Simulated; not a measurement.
**Si (diamond type): how the settings move a single-point run**

Question: which choices in the input matter for Si (diamond type)?

Method: reference: DFT, PBE, all-electron LAPW, scalar-relativistic.

**1. The starting structure**

It takes space group Fd-3m (No. 227, cubic). The conventional cell has a = 5.429 Å, b = 5.429 Å, c = 5.429 Å, α = 90.00°, β = 90.00°, γ = 90.00°. Si (site symmetry -43m) is surrounded by 4 Si at 2.35 Å.

Coordinates:

```cif
data_structure
_symmetry_space_group_name_H-M 'P 1'
_symmetry_Int_Tables_number 1
_cell_length_a 3.8388
_cell_length_b 3.8388
_cell_length_c 3.8388
_cell_angle_alpha 60.000
_cell_angle_beta 60.000
_cell_angle_gamma 60.000
_cell_volume 40.00
loop_
_atom_site_label
_atom_site_type_symbol
_atom_site_fract_x
_atom_site_fract_y
_atom_site_fract_z
_atom_site_occupancy
Si1 Si 0.87500 0.87500 0.87500 1
Si2 Si 0.12500 0.12500 0.12500 1
```

**2. The reference run**

Input file input.yaml:

```yaml
crystal:
  lattice:
    - [0.0, 2.7144176166, 2.7144176166]
    - [2.7144176166, 0.0, 2.7144176166]
    - [2.7144176166, 2.7144176166, 0.0]
  atoms:
    - { symbol: Si, position: [-0.125, -0.125, -0.125] }
    - { symbol: Si, position: [0.125, 0.125, 0.125] }
kpoints:
  mp_grid: { grid: [10, 10, 10] }
scf:
  occupations: { method: fermi_dirac, width: 0.05 }
hamiltonian:
  xc: pbe
  pseudopotentials: { kind: all_electron, lapw: { basis_error: 0.001 } }
output:
  forces: true
  stress: true
  eigenvalues: true
  populations: true
```

Launch:

```
$ dft run input.yaml --threads 1 --pin off --max-ram 2048MiB --backend cpu --events-out ev --progress --plain --runs-dir out
```

**3. Changed: occupations.width 0.15, scf.algorithm direct_min**

Edit input.yaml of step 2 so:

```diff
@@ -11,3 +11,4 @@
 scf:
-  occupations: { method: fermi_dirac, width: 0.05 }
+  occupations: { method: fermi_dirac, width: 0.15 }
+  algorithm: direct_min
 hamiltonian:
```

Q: Predict the outcome of this session. Wanted: for each run, ending; energy change; pressure; gap; force.

As calculated:

```tsv
run	ending	energy change	pressure (GPa)	gap (eV)	force (eV/Å)	cycles	time
reference	converged	0	2.1	0.58	0.00	6	4.3 s
1: occupations.width 0.15, scf.algorithm direct_min	converged	+0.7 meV/atom (σ→0)	2.1	0.58	0.00	5	9.3 s
```

Residual by cycle in the longest SCF loop of each run; runs are numbered as in the table. The quantity is the density residual dr2, in eV.

```tsv
cycle	reference	run 1
1	0.748	0.746
2	0.118	0.0116
3	3.5e-4	8.1e-6
4	4.4e-6	1.1e-8
5	2.9e-7	1.1e-10
6	2.6e-9	-
```

**Reading.** Changing the smearing and solver moves the energy by +0.7 meV/atom (σ→0 values). Cost: 5 SCF cycles against 6, 9.3 s against 4.3 s.

**Sources of the measured values.**

Silicon, diamond-cubic phase (Si-I, Fd-3m): measured properties

Q: What are the lattice dimensions?
A: X-ray diffraction at room temperature on 99.999% pure silicon compressed in helium gives a zero-pressure volume of 20.021 ± 0.001 Å³ per atom from a Vinet fit [2]. A Birch–Murnaghan fit to the same data gives about 0.01 Å³ less [2], so the choice of equation outweighs the quoted error. EXAFS on a reference crystal gives a Si–Si distance of 2.355 ± 0.003 Å [8]. A static calculation omits zero-point expansion, which enlarges the volume by roughly 0.5%; thermal expansion up to room temperature adds much less.

Q: How stiff is the crystal?
A: Phonon imaging of an undoped [100] platelet at ambient conditions gives C₁₁ = 165.7, C₁₂ = 63.9 and C₄₄ = 79.5 GPa, from a fit that leaves out the undetected fast transverse mode [6]. At 7.75 GPa the constants are 196.9, 104 and 80 GPa [6]. The ambient set implies a bulk modulus near 98 GPa, the usual value. The Vinet fit gives 101.5 ± 0.3 GPa with a pressure derivative of 3.43 ± 0.05 [2]; this derivative is unusually low (about 4.2 is usual), and since the two parameters are correlated, they are best used together. For the third-order combination C₁₁₁ + 2C₁₁₂, phonon imaging gives −1860 GPa, beside −1854 and −1729 GPa quoted from earlier experiments [6].

Q: What is the band gap?
A: The indirect optical gap is 1.1230 ± 0.0023 eV at 293 K, measured by transmittance on a non-irradiated, high-resistivity phosphorus-doped crystal [1]. It is the intercept of a straight line fitted to the square root of the absorption coefficient between 1.2 and 1.3 eV [1], so it still contains phonon and exciton energies. Electron–phonon coupling places the gap below that of a static lattice: zero-point motion lowers it by roughly 0.06 eV, and warming to room temperature by roughly another 0.05 eV.

Q: What other spectroscopic values are there?
A: Second-derivative ellipsometry at room temperature places the E₁ and E₂ critical points at 3.4 and 4.3 eV; the silicon wafer lay under a suboxide layer, and the source assigns both features to the wafer [4]. The refractive index, derived from reflectance, is 3.476 ± 0.014 at 1543 nm and 3.441 ± 0.025 at 2140 nm [3]. At 2504 and 3011 nm it is 3.31 and 3.30, each ± 0.16 [3]; this apparent drop lies within the error and should not be read as dispersion. The Raman line of a silicon substrate beneath ReS₂ lies at 520.7 cm⁻¹ at room temperature [5]. In photoemission from clean p-type Si(100), the Si 2p level lies 98.90 ± 0.05 eV below the valence-band edge, which was found by linear extrapolation [7].

Q: Up to what pressure does this phase persist?
A: On compression in helium at room temperature, diffraction peaks of the β-tin and Imma phases appear at 13.1 GPa, alongside those of the diamond phase [2]. This is an onset on loading, and the equilibrium transition pressure may be lower.

Sources

[1] "Influence of radiation damage on the absorption of near-infrared light in silicon" (2019, arXiv:1905.03874)
[2] "Quasi-hydrostatic equation of state of silicon up to 1 megabar at ambient temperature" (2019, doi:10.1038/s41598-019-51931-1)
[3] "Tunable Optical Coherence Tomography in the Infrared Range Using Visible Photons" (2017, arXiv:1710.02343)
[4] "Investigation of physical and electrical properties of a suboxide layer at Si/Si-hexafluoride interface" (2024, doi:10.1038/s41598-024-63377-1)
[5] "Raman vibrational spectra of bulk to monolayer ReS2 with lower symmetry" (2015, arXiv:1502.02835)
[6] "Equation of State, Stability, Anisotropy and Nonlinear Elasticity of Diamond-Cubic (ZB) Silicon by Phonon Imaging at High Pressure" (2010, arXiv:1007.2730)
[7] "Effects of Annealing Ambient on the Characteristics of LaAlO3 Films Grown by Atomic Layer Deposition" (2017, doi:10.1186/s11671-017-1889-z)
[8] "High resolution scanning tunnelling microscopy and extended x-ray-absorption fine structure study of the (533) silicide structure on Cu(001)" (2013, arXiv:1308.2076)

Hardware used for the timed runs behind this: one thread of Arm Neoverse V1. The hosts were shared, and the program was a development build.
